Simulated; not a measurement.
**CdCl2 under changes of volume**

One of the cells (24.903 Å³/atom); the others are scaled copies at fixed shape and fractional positions:

```
CELL_PARAMETERS angstrom
1.92500 1.11140 5.82000
-1.92500 1.11140 5.82000
0.00000 -2.22280 5.82000
ATOMIC_POSITIONS crystal
Cd 0.00000 0.00000 0.00000
Cl 0.75000 0.75000 0.75000
Cl 0.25000 0.25000 0.25000
```

| Quantity | Value |
| --- | --- |
| Program | unnamed code |
| Functional | LDA |
| Potentials or basis | all-electron LAPW, scalar-relativistic |
| Cutoff | 213 eV (chosen from the basis error) |
| Basis error allowed | 0.002 eV/atom |
| k mesh | 8 × 8 × 8 |
| Occupations | fermi-dirac, width 0.05 eV |
| Spin | no spin polarisation |

| volume (Å³/atom) | energy over the lowest point (meV/atom) | pressure (GPa) | gap on the mesh (eV) | largest force (eV/Å) |
| --- | --- | --- | --- | --- |
| 23.409 | 0.00 | -0.5 | 3.31 | 0.072 |
| 23.907 | 3.38 | -1.7 | 3.23 | 0.213 |
| 24.405 | 10.18 | -2.7 | 3.15 | 0.342 |
| 24.903 | 19.98 | -3.6 | 3.08 | 0.460 |
| 25.401 | ? | ? | ? | ? |
| 25.899 | 47.20 | -5.1 | 2.94 | 0.667 |
| 26.397 | 64.04 | -5.7 | 2.88 | 0.757 |

Task: What does the run at 25.401 Å³/atom give?

Result: Energy over the lowest point 32.42 meV/atom; pressure -4.4 GPa; gap on the mesh 3.01 eV; largest force 0.568 eV/Å.

Worked out: A Birch-Murnaghan fit of order 3 (a polynomial in V^(-2/3)) to the other rows has its minimum at 23.22 Å³/atom, just outside them, with B0 = V·E''(V) = 61 GPa and B' = 4.9 at fixed shape and positions, which overstates the stiffness. It gives 32.42 meV/atom at 25.401 Å³/atom, against the run's 32.42, and -dE/dV = -4.4 GPa, against -4.4. A straight line through the other rows of the gap, of slope -3.58 eV per unit of ln V, gives 3.01 eV, against the run's 3.01.

Energies are extrapolated to zero smearing.

Caveats: the cell's inner coordinates are idealised or old, which leaves forces on the atoms.

A mesh can miss the band edges. Spin-orbit coupling on Cd is left out.

Timing: 7 timed runs behind this (LDA single point; inputs of 3 atoms) took 20 to 25 s of wall time each (median 22 s), on 2 threads of Intel Xeon at 2.5 GHz (Skylake/Cascade Lake). Launch command: `dft run input.yaml --threads 2 --pin off --max-ram 8192MiB --backend cpu --events-out ev --progress --plain --runs-dir out`. The hosts were shared, and the program was a development build.
